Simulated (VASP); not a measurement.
Wanted: the native input for a VASP 6.6.1 run.

```
Task                   : single point
Functional             : PBE
Potentials or basis    : VASP PAW PBE potentials, release 64 (Se, Be)
Cutoff                 : 520 eV
k mesh                 : 9 × 9 × 9
Occupations            : fermi-dirac, width 0.05 eV
Spin                   : no spin polarisation
Further INCAR settings : ALGO = Normal; EDIFF = 1e-07; NBANDS = 11
```

The structure of BeSe lies in POSCAR:

```
BeSe
1.0
    0.0000000000      2.5350000000      2.5350000000
    2.5350000000      0.0000000000      2.5350000000
    2.5350000000      2.5350000000      0.0000000000
Se Be
1 1
Direct
    0.7471330000      0.7640250000      0.7361420000
    0.0007970000     -0.0062730000     -0.0013930000
```

The cell isn't the ideal one: atoms moved at random, drawn with an rms of 0.05 Å.

These files were run (other wordings do the same):

INCAR

```
PREC = Accurate ; ENCUT = 520
EDIFF = 1E-7 ; ISMEAR = -1
SIGMA = 0.05 ; LREAL = False
LASPH = True ; NELM = 80
ALGO = Normal ; ISIF = 2
LWAVE = False ; LCHARG = False
GGA = PE ; NBANDS = 11
```

KPOINTS

```
regular mesh
0
Gamma
  9 9 9
```

Potentials or basis: VASP PAW PBE potentials, release 64 (Se, Be).

Command:

```sh
$ cat potpaw_PBE.64/Se/POTCAR potpaw_PBE.64/Be/POTCAR > POTCAR
$ mpirun -np 1 vasp_std > vasp.out
```

It gave:

- Pressure: 5.7 GPa
- Largest force: 0.489 eV/Å
- Band gap on the k mesh: 2.37 eV, indirect (least direct gap 4.45 eV)

Caveat: an odd mesh through Γ misses points on the zone boundary, where band edges often lie.

Run time: 2.4 min on 1 thread of Intel(R) Xeon(R) Platinum 8375C CPU @ 2.90GHz (Ice Lake) (shared host), peak memory 0.26 GiB.
